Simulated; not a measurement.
## MgS across functionals

```yaml
crystal:
  lattice:
    - [0.00000, 2.60165, 2.60165]
    - [2.60165, 0.00000, 2.60165]
    - [2.60165, 2.60165, 0.00000]
  atoms:
    - { symbol: Mg, position: [0.00000, 0.00000, 0.00000] }
    - { symbol: S, position: [0.50000, 0.50000, 0.50000] }
```

Atom numbers follow the list: Mg1, S2.

The cell is COD entry 9008672, as deposited and not checked against the literature; nothing was relaxed.

One fixed cell is solved with several functionals by LAPW (all electrons), scalar-relativistically. A positive pressure means that the functional wants a larger cell.

The runs use a Γ-centred 10×10×10 k mesh, Fermi–Dirac smearing of 0.03 eV, basis error target 0.25 meV/atom, no spin polarisation.

(1) One of the runs gave P (GPa) = -0.04, gap over the k mesh and a high-symmetry path (eV) = 3.46, lowest level at Γ above −25 eV, from the valence-band top or, without a gap, the Fermi level (eV) = -13.18. Which setting was it?
A. LDA
B. PBEsol
C. r²SCAN
D. PBE

Answers

(1) C. The full set:
```json
{"setting": "PBE", "P (GPa)": "1.15", "gap over the k mesh and a high-symmetry path (eV)": "2.79", "lowest level at Γ above −25 eV, from the valence-band top or, without a gap, the Fermi level (eV)": "-12.66"}
{"setting": "LDA", "P (GPa)": "-3.26", "gap over the k mesh and a high-symmetry path (eV)": "2.56", "lowest level at Γ above −25 eV, from the valence-band top or, without a gap, the Fermi level (eV)": "-12.65"}
{"setting": "PBEsol", "P (GPa)": "-0.96", "gap over the k mesh and a high-symmetry path (eV)": "2.70", "lowest level at Γ above −25 eV, from the valence-band top or, without a gap, the Fermi level (eV)": "-12.68"}
{"setting": "r²SCAN", "P (GPa)": "-0.04", "gap over the k mesh and a high-symmetry path (eV)": "3.46", "lowest level at Γ above −25 eV, from the valence-band top or, without a gap, the Fermi level (eV)": "-13.18"}
```

Run times: 4 timed runs behind this (inputs of 2 atoms) needed 5.9 to 9.8 s of wall time each, on one thread of Arm Neoverse V1 (where recorded). Launch command of the longest: `dft run input.yaml --threads 1 --pin off --max-ram 2048MiB --backend cpu --events-out ev --progress --plain --runs-dir out`. Some hosts were shared, and the program was a development build.
